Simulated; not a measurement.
Runs of the program on GdB2. The structure is hexagonal, space group P6/mmm (No. 191). The conventional cell has a = 3.302 Å, b = 3.302 Å, c = 3.946 Å, α = 90.00°, β = 90.00°, γ = 120.00°. Gd (site symmetry 6/mmm) has 12 B at 2.74 Å as nearest neighbours. B (site symmetry -6m2) has 3 B at 1.91 Å as nearest neighbours. The cell comes from a database or a generator and needn't be the stable form of this composition.

```tsv
level	U	hubbard projectors	double counting	gap on the mesh (eV)	pressure (GPa)	moment (μB)	relaxed volume (Å³/atom)
LDA+U	Gd f U = 5 eV	ortho-atomic (the default)	fll (the default)	none	0.0	7.29	11.84
LDA+U	Gd f U = 1 eV	ortho-atomic (the default)	fll (the default)	none	0.0	(c)	11.73
LDA+U	Gd f U = 4 eV	ortho-atomic (the default)	fll (the default)	none	0.0	7.28	11.82
LDA+U	Gd f U = 6 eV	ortho-atomic (the default)	fll (the default)	none	0.0	7.30	11.86
LDA	-	-	-	none	0.0	(b)	(d)
LDA+U	Gd f U = 8 eV	ortho-atomic (the default)	fll (the default)	none	0.0	(a)	11.89
LDA+U	Gd f U = 2 eV	ortho-atomic (the default)	fll (the default)	none	0.0	7.25	11.76
LDA+U	Gd f U = 3 eV	ortho-atomic (the default)	fll (the default)	none	0.0	7.27	11.79
```

Alike in all rows: task relaxation of cell and atoms; potentials or basis built-in PAW; spin collinear, ferromagnetic start; cell relaxed; k mesh 9 × 9 × 7; cutoff (eV) 420; smearing fermi-dirac 0.05 eV.

Problem. Fill in the values left out.

Solution. (a) 7.31; (b) 7.19; (c) 7.23; (d) 11.68.

Caveats: the plane-wave basis is chosen anew once the cell has moved, so the energies of steps on either side of that aren't comparable; spin-orbit coupling is left out, which moves the levels of the heavy elements; a cell with one magnetic atom can't hold antiferromagnetic order, which such compounds often take; the PAW data sets come from PBE, with cores solved anew for the run's functional, which leaves a small shift of forces and pressure; the magnetic or orbital state may not be the lowest (some runs); without U or exact exchange the f levels are misplaced, which can shift volumes (some runs).

A k mesh can miss the band edges, and the runs leave out spin-orbit coupling on Gd.

A gap of «none» marks a metal or a gap under the smearing width.

Wall times with 3 atoms in the input: LDA cell relaxation, 24 s; LDA+U cell relaxation (7 runs), 26 to 30 s each. They ran on 2 threads of Arm Neoverse V1. Launch command: `dft run input.yaml --threads 2 --pin off --max-ram 5632MiB --backend cpu --events-out ev --progress --plain --runs-dir out`. The times give a sense of scale, and aren't a controlled comparison. The hosts were shared, so the times are rough. The program was a development build.
